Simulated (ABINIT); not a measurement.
# CuWO4 (P-1) in ABINIT: band structure with LDA

Aim: the band structure of CuWO4 with LDA.

Everything below comes from runs of ABINIT 10.8.3 (patched build). Logs are shortened: lines on timing, memory, paths and dates and some standing lists are left out, and cuts for length are marked. The log counts tension as positive stress, the text compression.

**1. The structure**

The typed cell holds 12 atoms: a = 4.696 Å, b = 4.874 Å, c = 5.829 Å, α = 88.37°, β = 82.79°, γ = 87.56°.

**2. Band structure, LDA**

Contents of run.abi:

```
# Datasets: ground state, then fixed potential
ndtset 2

# Pseudopotentials
pp_dirpath "./"
pseudos "W.LDA_PW-JTH.xml, Cu.LDA_PW-JTH.xml, O.LDA_PW-JTH.xml"

# Structure
acell 3*1.0 Angstrom
rprim
     4.6964000000     0.0000000000     0.0000000000
     0.2074845662     4.8691813598     0.0000000000
     0.7315390857     0.1347758051     5.7810405412
ntypat 3
znucl 74 29 8
natom 12
typat 1 1 2 2 3 3 3 3 3 3 3 3
xred
     0.9834000000     0.2670000000     0.8255000000
     0.0166000000     0.7330000000     0.1745000000
     0.5038000000     0.2362000000     0.3379000000
     0.4962000000     0.7638000000     0.6621000000
     0.2155000000     0.0512000000     0.0964000000
     0.7845000000     0.9488000000     0.9036000000
     0.2707000000     0.0956000000     0.6141000000
     0.7293000000     0.9044000000     0.3859000000
     0.7757000000     0.4324000000     0.1231000000
     0.2243000000     0.5676000000     0.8769000000
     0.7519000000     0.4171000000     0.6444000000
     0.2481000000     0.5829000000     0.3556000000
chkprim 0
chksymtnons 0
tolsym 1.0e-6

# Plane-wave basis
ecut 26.0
pawecutdg 48.0
pawovlp 30

# Exchange and correlation
ixc 7

# Bands and occupations
occopt 3
tsmear 0.05 eV

# SCF cycle
nstep 100

# Output
iomode 3
prtwf 0
prteig 0
prtebands 0
enunit 1
prtden1 1

# Dataset 1
kptopt1 1
ngkpt1 3 3 2
nshiftk1 1
shiftk1 0.0 0.0 0.0
nband1 69
tolvrs1 1.0e-9

# Dataset 2: bands along X-G-Y
iscf2 -2
getden2 1
nband2 75
nbdbuf2 4
tolwfr2 1.0e-11
kptopt2 -2
ndivsm2 8
prteig2 1
prtvol2 -3
kptbounds2
     0.0000000000     0.0000000000    -0.5000000000
     0.0000000000     0.0000000000     0.0000000000
     0.0000000000    -0.5000000000     0.0000000000
```

Potentials or basis: JTH PAW LDA v2.0.

Command:

```console
> abinit run.abi > log 2>&1
```

run.abo:

```text
.Version 10.8.3 of ABINIT
 DATASET    1 : space group P-1 (#  2); Bravais aP (primitive triclinic)
================================================================================
 Values of the parameters that define the memory need for DATASET  1.
     intxc =       0    ionmov =       0      iscf =      17    lmnmax =      18
     lnmax =       6     mgfft =      54  mpssoang =       3    mqgrid =    3408
     natom =      12  nloc_mem =       2    nspden =       1   nspinor =       1
    nsppol =       1      nsym =       2    n1xccc =       1    ntypat =       3
    occopt =       3   xclevel =       1
       mpw =        5661          nfft =      109350          nkpt =          10
 PAW method is used; the additional fine FFT grid is defined by:
   mgfftf=        72    nfftf =    259200
================================================================================
================================================================================

 DATASET    2 : space group P-1 (#  2); Bravais aP (primitive triclinic)
================================================================================
 Values of the parameters that define the memory need for DATASET  2.
     intxc =       0    ionmov =       0      iscf =      -2    lmnmax =      18
     lnmax =       6     mgfft =      54  mpssoang =       3    mqgrid =    3408
     natom =      12  nloc_mem =       2    nspden =       1   nspinor =       1
    nsppol =       1      nsym =       2    n1xccc =       1    ntypat =       3
    occopt =       3   xclevel =       1
       mpw =        5663          nfft =      109350          nkpt =          19
 PAW method is used; the additional fine FFT grid is defined by:
   mgfftf=        72    nfftf =    259200
================================================================================
================================================================================

--------------------------------------------------------------------------------
------------- Echo of variables that govern the present computation ------------
--------------------------------------------------------------------------------
 -outvars: echo values of preprocessed input variables --------
            acell      1.8897261259E+00  1.8897261259E+00  1.8897261259E+00 Bohr
              amu      1.83850000E+02  6.35460000E+01  1.59994000E+01
          chkprim           0
      chksymtnons           0
             ecut      2.60000000E+01 Hartree
           enunit           1
           getden1          0
           getden2          1
             iscf1         17
[... 984 lines left out ...]
 -14.94917  -14.44338  -14.00286  -13.74051  -13.61862  -13.38604  -12.95654  -12.68526
  -2.81055   -2.57181   -2.51838   -2.44631   -2.06893   -1.93092   -1.87611   -1.56383
  -1.07203   -0.92936   -0.37907   -0.27463   -0.07140    0.19110    0.31029    0.63577
[... 178 lines left out ...]
   3.92203    4.35470    6.35405    6.73712    6.95887    7.05153    7.14741    7.50835
  10.20749   10.37623   11.06881   11.53716   12.34081   12.44296   13.86187   13.94615
  14.69109   15.24104   15.65572
 kpt#  19, nband= 75, wtk=  1.00000, kpt=  0.0000 -0.5000  0.0000 (reduced coord)
-107.14625 -107.14598  -71.09798  -71.09457  -65.22506  -65.22125  -65.18603  -65.18485
 -64.48486  -64.48368  -35.53906  -35.50828  -35.41399  -35.33799  -35.27721  -35.26043
 -14.65043  -14.33317  -14.08156  -13.90319  -13.56158  -13.40885  -13.15308  -12.72319
  -3.25666   -3.07104   -2.33203   -2.14398   -1.88998   -1.85430   -1.77688   -1.21928
  -1.08446   -0.78968   -0.60007   -0.34566   -0.06348    0.08016    0.11800    0.65638
   0.89819    1.06559    1.22833    1.41089    1.56181    1.88587    2.03816    2.18194
   2.30164    2.36518    2.47285    2.82945    2.94559    3.10785    3.14475    3.67591
   3.92654    4.36115    6.34543    6.73656    6.96956    7.04382    7.15002    7.48010
  10.21389   10.36944   11.15926   11.51080   12.36406   12.36951   13.86726   13.94309
  14.70116   15.22667   15.66120

== END DATASET(S) ==============================================================
================================================================================

 -outvars: echo values of variables after computation  --------
            acell      1.8897261259E+00  1.8897261259E+00  1.8897261259E+00 Bohr
           etotal1    -6.6413166161E+02
            fcart1     1.2727268484E-02 -5.4643968235E-02  1.1882393859E-02
                      -1.2727268484E-02  5.4643968235E-02 -1.1882393859E-02
                      -8.1226296427E-03  1.2818792128E-02 -1.0479344875E-03
                       8.1226296427E-03 -1.2818792128E-02  1.0479344875E-03
                      -1.0172846344E-02 -6.2497865651E-03 -1.6107582288E-03
                       1.0172846344E-02  6.2497865651E-03  1.6107582288E-03
                      -7.1351476432E-03  8.7810430268E-03  8.4932656005E-03
                       7.1351476432E-03 -8.7810430268E-03 -8.4932656005E-03
                       2.9546749154E-03 -9.1594125671E-03 -8.1514289767E-03
                      -2.9546749154E-03  9.1594125671E-03  8.1514289767E-03
                      -1.9959520959E-02  2.4928764379E-02 -1.3350056026E-02
                       1.9959520959E-02 -2.4928764379E-02  1.3350056026E-02
            rprim      4.6964000000E+00  0.0000000000E+00  0.0000000000E+00
                       2.0748456620E-01  4.8691813598E+00  0.0000000000E+00
                       7.3153908570E-01  1.3477580510E-01  5.7810405412E+00
           strten1     2.2297358398E-04  2.5720694176E-04  2.0405414489E-04
                       7.2879623146E-06 -1.3737170843E-04  3.1881639641E-06
           xangst      5.2777236544E+00  1.4113288502E+00  4.7722489668E+00
                       3.5769999748E-01  3.5926283147E+00  1.0087915744E+00
                       2.6622412316E+00  1.1956413817E+00  1.9534135989E+00
                       2.9731824203E+00  3.8083157832E+00  3.8276269423E+00
                       1.0932177777E+00  2.6229447323E-01  5.5729230817E-01
                       4.5422058742E+00  4.7416626917E+00  5.2237482330E+00
                       1.7403891571E+00  5.4825955991E-01  3.5501369964E+00
                       3.8950344948E+00  4.4556976050E+00  2.2309035448E+00
                       3.8227662679E+00  2.1220249216E+00  7.1164609062E-01
                       1.8126573840E+00  2.8819322433E+00  5.0693944506E+00
                       4.0891687594E+00  2.1177850740E+00  3.7253025247E+00
                       1.5462548925E+00  2.8861720909E+00  2.0557380165E+00
             xred      9.8340000000E-01  2.6700000000E-01  8.2550000000E-01
                       1.6600000000E-02  7.3300000000E-01  1.7450000000E-01
                       5.0380000000E-01  2.3620000000E-01  3.3790000000E-01
                       4.9620000000E-01  7.6380000000E-01  6.6210000000E-01
                       2.1550000000E-01  5.1200000000E-02  9.6400000000E-02
                       7.8450000000E-01  9.4880000000E-01  9.0360000000E-01
                       2.7070000000E-01  9.5600000000E-02  6.1410000000E-01
                       7.2930000000E-01  9.0440000000E-01  3.8590000000E-01
                       7.7570000000E-01  4.3240000000E-01  1.2310000000E-01
                       2.2430000000E-01  5.6760000000E-01  8.7690000000E-01
                       7.5190000000E-01  4.1710000000E-01  6.4440000000E-01
                       2.4810000000E-01  5.8290000000E-01  3.5560000000E-01
 Calculation completed.
```

Wall time 11 min (1 thread of Arm Neoverse V2, shared host); peak memory 0.26 GiB.

Results:

* Free energy: -18071.9432 eV
* Pressure: -6.7 GPa
* Largest force: 2.949 eV/Å
* Band gap on the k mesh: none (metal or under the smearing width)

Forces in eV/Å, atoms in the order of the input:
```
W    0.654 -2.810  0.611
W   -0.654  2.810 -0.611
Cu  -0.418  0.659 -0.054
Cu   0.418 -0.659  0.054
O   -0.523 -0.321 -0.083
O    0.523  0.321  0.083
O   -0.367  0.452  0.437
O    0.367 -0.452 -0.437
O    0.152 -0.471 -0.419
O   -0.152  0.471  0.419
O   -1.026  1.282 -0.686
O    1.026 -1.282  0.686
```

Levels at the corners of the path, in eV from the Fermi level:
| point | band 55 | band 56 | band 57 | band 58 | band 59 | band 60 |
| --- | --- | --- | --- | --- | --- | --- |
| X | -0.52 | -0.37 | -0.20 | 0.23 | 2.22 | 2.70 |
| Γ | -0.90 | -0.47 | -0.37 | 0.03 | 2.49 | 2.76 |
| Y | -0.86 | -0.33 | -0.08 | 0.36 | 2.34 | 2.73 |

Caveat: the k mesh is coarse (spacing up to 0.54 Å⁻¹), so the values aren't converged; spin-orbit coupling is left out, which moves the levels of the heavy elements; the run has no spin polarisation; semilocal functionals often make such compounds metallic where correlation or magnetic order opens a gap, which also shifts bond lengths; forces of over 1 eV/Å show positions far from the minimum, so gaps and moduli don't describe the material at rest; the atomic spheres overlap.
